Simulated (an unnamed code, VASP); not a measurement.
## One calculation of InGaAs2, two programs

```
CELL_PARAMETERS angstrom
4.13875 0.00000 0.00000
0.00000 4.13875 0.00000
0.00000 0.00000 5.84044
ATOMIC_POSITIONS crystal
In 0.00000 0.00000 0.50000
As 0.00000 0.50000 0.23153
As 0.50000 0.00000 0.76848
Ga 0.50000 0.50000 0.00000
```

Change from the starting cell: volume scaled by 0.94.

Alike in both runs: task single point; functional PBE; k mesh 6 × 6 × 5; occupations fermi-dirac, width 0.05 eV; no spin polarisation.

|  | VASP | unnamed code |
| --- | --- | --- |
| version | VASP 6.6.1 | unnamed code |
| potentials or method | VASP PAW PBE potentials, release 64 (In_d, As, Ga_d) | unnamed-code PAW |
| plane-wave cutoff (eV) | 520 | 420 |
| valence electrons in the cell | 36 | 56 |

The unnamed code gave:

```
gap on the k mesh at the Fermi level (eV)       : none
pressure (GPa)                                  : 3.8
largest component of the traceless stress (GPa) : 0.23
rms of the force components (eV/Å)              : 0.052
```

What did VASP give for the same quantities?

gap on the k mesh at the Fermi level (eV): none; pressure (GPa): 3.9; largest component of the traceless stress (GPa): 0.23; rms of the force components (eV/Å): 0.049.

Atom by atom the forces differ by 0.003 eV/Å (rms over components). A gap of «none» marks a metal or a gap that the smearing closes. The two sets of potentials don't hold the same shells in valence.

Run times:

|  | VASP | unnamed code |
| --- | --- | --- |
| wall time | not given | 2.1 s |
| run on | 1 core | 2 threads |
| processor | Intel Xeon 6975P-C (Granite Rapids) | Intel Xeon Platinum 8581C (Emerald Rapids) |
| launch command | `mpirun -np 1 vasp_std > vasp.out` | `dft run input.yaml --threads 2 --pin off --max-ram 5120MiB --backend cpu --events-out ev --progress --plain --runs-dir out` |

Each run was timed once on a host shared with other jobs, which can slow it. A time includes anything else that the run computed. The unnamed code was a development build. These times show the scale of the cost.
